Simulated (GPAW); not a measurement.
# TePt (R-3m) in GPAW: single point with PBE

Aim: the single point of TePt with PBE.

Program: GPAW 26.7.0. These are calculated values, not measurements. Logs are shortened: lines on timing, memory, paths and dates and some standing lists are left out, and cuts for length are marked. The log counts tension as positive stress, the text compression.

### Step 1. The undisturbed crystal

It takes space group R-3m (No. 166, trigonal). Conventional cell: a = 3.963 Å, b = 3.963 Å, c = 19.983 Å, α = 90.00°, β = 90.00°, γ = 120.00°. Pt (site symmetry 3m) has 3 Te at 2.59 Å and 3 Pt at 2.72 Å as nearest neighbours. Te (site symmetry 3m) is surrounded by 3 Pt at 2.59 Å.

### Step 2. Single point, PBE (atoms moved at random, drawn with an rms of 0.05 Å)

Input file run.py:

```python
from ase import Atoms
from ase.dft.bandgap import bandgap
from ase.io import write
from ase.units import GPa
from ase.parallel import parprint
from gpaw import GPAW, PW

atoms = Atoms(['Pt', 'Pt', 'Te', 'Te'],
              cell=[[1.9815661262, 1.1440577364, 6.6610334788],
                    [-1.9815661262, 1.1440577364, 6.6610334788],
                    [0.0, -2.2881154728, 6.6610334788]],
              scaled_positions=[[0.126341, 0.136985, 0.121941],
                                [0.859459, 0.8866, 0.868381],
                                [0.405615, 0.398825, 0.40234],
                                [0.594208, 0.595958, 0.599993]],
              pbc=True)

calc = GPAW(mode=PW(600),
            xc='PBE',
            kpts={'size': (8, 8, 8), 'gamma': True},
            occupations={'name': 'fermi-dirac', 'width': 0.05},
            nbands=39,
            convergence={'density': 1e-05, 'energy': 1e-05},
            maxiter=150,
            txt='gpaw.txt')
atoms.calc = calc
energy = atoms.get_potential_energy()
forces = atoms.get_forces()
stress = atoms.get_stress()
calc.write('gs.gpw')
write('result.traj', atoms)
parprint(f'Energy: {energy:.6f} eV')
parprint('Forces (eV/A):')
parprint(forces.round(4))
parprint('Stress (GPa):', (stress / GPa).round(3))
parprint('Fermi level:', round(calc.get_fermi_level(), 4), 'eV')
parprint(f'Gap: {bandgap(calc)[0]:.4f} eV, direct: {bandgap(calc, direct=True)[0]:.4f} eV')
```

Potentials or basis: GPAW PAW data sets (gpaw-data 1.2.1), pw.

Started as:

```sh
OMP_NUM_THREADS=1 mpirun -n 4 gpaw python run.py
```

gpaw.txt:

```text
__  _  _
 | _ |_)|_||  |
 |__||  | ||/\| - 26.7.0

Input parameters:
  mode=PW(ecut=600.0),
  convergence={'density': 1e-05, 'energy': 1e-05},
  kpts=MonkhorstPack(size=(8, 8, 8), gamma=True),
  maxiter=150,
  nbands=39,
  occupations=Occupations(name='fermi-dirac', width=0.05),
  xc=XC(name='PBE')

Diagonalizing LCAO Hamiltonian
Converting LCAO to pw mode

       Pt

       Te

       Te

       Pt

Atoms  # Å, Bohr magnetons
|   | symbol |         x |         y |         z |    initial magnetic moments |
|---|--------|-----------|-----------|-----------|-----------------------------|
| 0 |     Pt | -0.021092 |  0.022245 |  2.566276 | ( 0.0000,  0.0000,  0.0000) |
| 1 |     Pt | -0.053782 |  0.010636 | 17.414872 | ( 0.0000,  0.0000,  0.0000) |
| 2 |     Te |  0.013455 | -0.000275 |  8.038402 | ( 0.0000,  0.0000,  0.0000) |
| 3 |     Te | -0.003468 | -0.011235 | 11.924309 | ( 0.0000,  0.0000,  0.0000) |

Unit cell  # Å
| periodic |         x |         y |        z |  lengths |    angles |
|----------|-----------|-----------|----------|----------|-----------|
|      yes |  1.981566 |  1.144058 | 6.661033 | 7.043070 | 32.681558 |
|      yes | -1.981566 |  1.144058 | 6.661033 | 7.043070 | 32.681558 |
|      yes |  0.000000 | -2.288115 | 6.661033 | 7.043070 | 32.681558 |

Number of symmetries: 1
Symmetry operations  # r_c * U_cc + t_c -> r_c
|   | kind |            matrix            |
|---|------|------------------------------|
| 0 |  E   |  1, 0, 0,  0, 1, 0,  0, 0, 1 |

BZ-sampling:
  Number of BZ points: 512
  Number of IBZ points: 260

  Monkhorst-Pack size: [8, 8, 8]
  Monkhorst-Pack shift: [0.0625, 0.0625, 0.0625]

K-points  # in reciprocal-cell coordinates
|     |                                coordinates |     weight |
|-----|--------------------------------------------|------------|
|   0 | (  0.00000000,   0.00000000,   0.00000000) | 0.00195312 |
|   1 | (  0.00000000,   0.00000000,   0.12500000) | 0.00390625 |
|   2 | (  0.00000000,   0.00000000,   0.25000000) | 0.00390625 |
|   3 | (  0.00000000,   0.00000000,   0.37500000) | 0.00390625 |
|   4 | (  0.00000000,   0.00000000,   0.50000000) | 0.00195312 |
|   5 | (  0.00000000,   0.12500000,  -0.37500000) | 0.00390625 |
|   6 | (  0.00000000,   0.12500000,  -0.25000000) | 0.00390625 |
|   7 | (  0.00000000,   0.12500000,  -0.12500000) | 0.00390625 |
|   8 | (  0.00000000,   0.12500000,   0.00000000) | 0.00390625 |
|   9 | (  0.00000000,   0.12500000,   0.12500000) | 0.00390625 |
| ... |                                            |            |
| 259 | (  0.50000000,   0.50000000,   0.50000000) | 0.00195312 |

Plane wave coefficients: 3041
Cutoff: 600.0 eV

Spin-components: 1 (collinear spins)
Bands:           39
Projectors:      22
Spin-degeneracy: 2
Datatype:        complex128

Parallelization:
  kpt:    4
  domain: 1
  band:   1

Density:
  Valence electrons: 44.0
  Components: 1
  Grid points: [40 40 40]
  Charge: 0.0  # |e|

Potential:
  Grid points: [40 40 40]

species:
  Pt:
    name:    Platinum
    Z:       78.0
    valence: 16
    core:    62
    charge:  0.0  # [|e|]
    compensation charges:
      type: gauss
      rc: 0.41  # [Å]
      lmax: 2
    cutoffs:
      filter: 2.26  # [Å]
      core: 2.26  # [Å]
    projectors
    | kind |    occ | energy [eV] | rcut [Å] |
    |------|--------|-------------|----------|
    |   6s |  1.000 |      -5.628 |    1.307 |
    |   5p |  6.000 |     -56.051 |    1.371 |
    |   6p |  0.000 |      -0.845 |    1.371 |
    |   5d |  9.000 |      -6.153 |    1.307 |
    |    s |        |      21.583 |    1.307 |
    |    d |        |      21.058 |    1.307 |

    Using partial waves for Pt as LCAO basis

  Te:
    name:    Tellurium
    Z:       52.0
    valence: 6
    core:    46
    charge:  0.0  # [|e|]
    compensation charges:
      type: gauss
      rc: 0.36  # [Å]
      lmax: 2
    cutoffs:
      filter: 2.09  # [Å]
      core: 3.17  # [Å]
    projectors
    | kind |    occ | energy [eV] | rcut [Å] |
    |------|--------|-------------|----------|
    |   5s |  2.000 |     -15.089 |    1.180 |
    |   5p |  4.000 |      -5.955 |    1.196 |
    |    s |        |      12.123 |    1.180 |
    |    p |        |      21.256 |    1.196 |
    |    d |        |       0.000 |    1.238 |

    Using partial waves for Te as LCAO basis

Reference energy: -1370332.092403  # eV

eigensolver:
  PPCG
  Converge bands: occupied
  niter=2

density mixing:
  MSR1-Mixer
  Pratt-step length: 0.05
  Maximum mixing coefficient: 0.75
  Old densities: 10
  SVD Regularization: 0.005
  Good broyden scale: 1.0
  Trust region scale: 1.0
  Backstep threshold: 4.0
  History deletion threshold: 6.0
  Fourier metric: weight=20.0, sigma=0.015

occupation numbers:
  Fermi-Dirac:
    width: 0.0500  # eV

poisson solver:
  ecut: 4800.0  # eV

xc functional:
  name: PBE with 2 nearest neighbor stencil

convergence criteria:
[... 6 lines left out ...]
|iter     | |      energy | eigst |  dens |
|---------|-|-------------|-------|-------|
|iter:   1| |  -21.069789 | +0.51 |       |
|iter:   2| |  -21.161721 | -1.39 | -1.22 |
|iter:   3| |  -21.304635 | -1.34 | -1.23 |
|iter:   4| |  -20.673479 | -1.80 | -1.29 |
|iter:   5| |  -20.589523 | -2.51 | -1.79 |
|iter:   6| |  -20.578779 | -3.45 | -2.07 |
|iter:   7| |  -20.579146 | -4.29 | -2.69 |
|iter:   8| |  -20.578606 | -4.67 | -2.83 |
|iter:   9| |  -20.578642 | -5.70 | -3.52 |
|iter:  10| |  -20.578649c| -6.54 | -3.95 |
|iter:  11| |  -20.578648c| -7.90c| -4.55 |
|iter:  12| |  -20.578648c| -7.56c| -4.84 |
|iter:  13| |  -20.578648c| -7.94c| -5.27c|

Converged in 13 steps
Energy contributions relative to reference atoms: (reference = -1370332.092403)

Energy contributions:
  Kinetic:           6.438671
  Coulomb:          -8.310008
  Zero:             -0.934103
  External:          0.000000
  Xc:              -17.764996
  Entropy:          -0.016425
  Spinorbit:         0.000000
  ----------------------------
  Free energy:     -20.586861
  Extrapolated:    -20.578648

dipole moment: (-0.821040, 0.345835, -0.060922)  # |e|*Ang

Fermi level: 8.604
Eigenvalues  # (at kpt = [0.000, 0.000, 0.000])
| band index |      eig [eV] | occ [0-2] |
|------------|---------------|-----------|
|          0 |       -44.338 |     2.000 |
|        ... |               |           |
|         11 |         3.663 |     2.000 |
|         12 |         3.682 |     2.000 |
|         13 |         4.172 |     2.000 |
|         14 |         5.435 |     2.000 |
|         15 |         5.511 |     2.000 |
|         16 |         6.385 |     2.000 |
[... 8 lines left out ...]
|         25 |        13.199 |     0.000 |
|         26 |        14.543 |     0.000 |
|        ... |               |           |
|         38 |        20.606 |     0.000 |

No gap
No difference between direct/indirect transitions

Forces  # eV/Ang
|        x |        y |        z |
|----------|----------|----------|
|  0.11933 | -0.23351 |  0.48612 |  # Pt   0
|  0.60066 | -0.15089 | -0.62314 |  # Pt   1
| -0.27705 |  0.17090 | -0.55363 |  # Te   2
| -0.44294 |  0.21351 |  0.69068 |  # Te   3

Stress tensor  # eV/Ang^3
|         x |         y |         z |
|-----------|-----------|-----------|
| -0.035762 |  0.000352 | -0.000384 |
|  0.000352 | -0.033919 | -0.001432 |
| -0.000384 | -0.001432 | -0.026396 |

# Writing to gs.gpw (mode='')
```

stdout:

```text
<dir> UserWarning: The angles between your unit-cell vectors are 32.7, 32.7 and 32.7 degrees.  Results may be wrong!  Please Niggli-reduce your unit-cell so that the angles are closer to 90 degrees:

  from ase.build import niggli_reduce
  niggli_reduce(atoms)

  warnings.warn(
<dir> UserWarning: The angles between your unit-cell vectors are 32.7, 32.7 and 32.7 degrees.  Results may be wrong!  Please Niggli-reduce your unit-cell so that the angles are closer to 90 degrees:

  from ase.build import niggli_reduce
  niggli_reduce(atoms)

  warnings.warn(
<dir> UserWarning: The angles between your unit-cell vectors are 32.7, 32.7 and 32.7 degrees.  Results may be wrong!  Please Niggli-reduce your unit-cell so that the angles are closer to 90 degrees:

  from ase.build import niggli_reduce
  niggli_reduce(atoms)

  warnings.warn(
<dir> UserWarning: The angles between your unit-cell vectors are 32.7, 32.7 and 32.7 degrees.  Results may be wrong!  Please Niggli-reduce your unit-cell so that the angles are closer to 90 degrees:

  from ase.build import niggli_reduce
  niggli_reduce(atoms)

  warnings.warn(
Energy: -20.578648 eV
Forces (eV/A):
[[ 0.1193 -0.2335  0.4861]
 [ 0.6007 -0.1509 -0.6231]
 [-0.2771  0.1709 -0.5536]
 [-0.4429  0.2135  0.6907]]
Stress (GPa): [-5.73  -5.434 -4.229 -0.229 -0.062  0.056]
Fermi level: 8.6045 eV
Gap: 0.0000 eV, direct: 0.0000 eV
```

Wall time 5.2 min (4 MPI ranks of Arm Neoverse V2, shared host); peak memory 0.43 GiB.

Results:

```yaml
Free_energy: -20.5869 eV
Pressure: 5.1 GPa
Largest_force: 0.879 eV/Å
Band_gap_on_the_k_mesh: none (metal or under the smearing width)
```

Forces in eV/Å, atoms in the order of the input:
```
Pt   0.119 -0.234  0.486
Pt   0.601 -0.151 -0.623
Te  -0.277  0.171 -0.554
Te  -0.443  0.214  0.691
```

Caveat: the program warned that so skewed a cell can give wrong results.
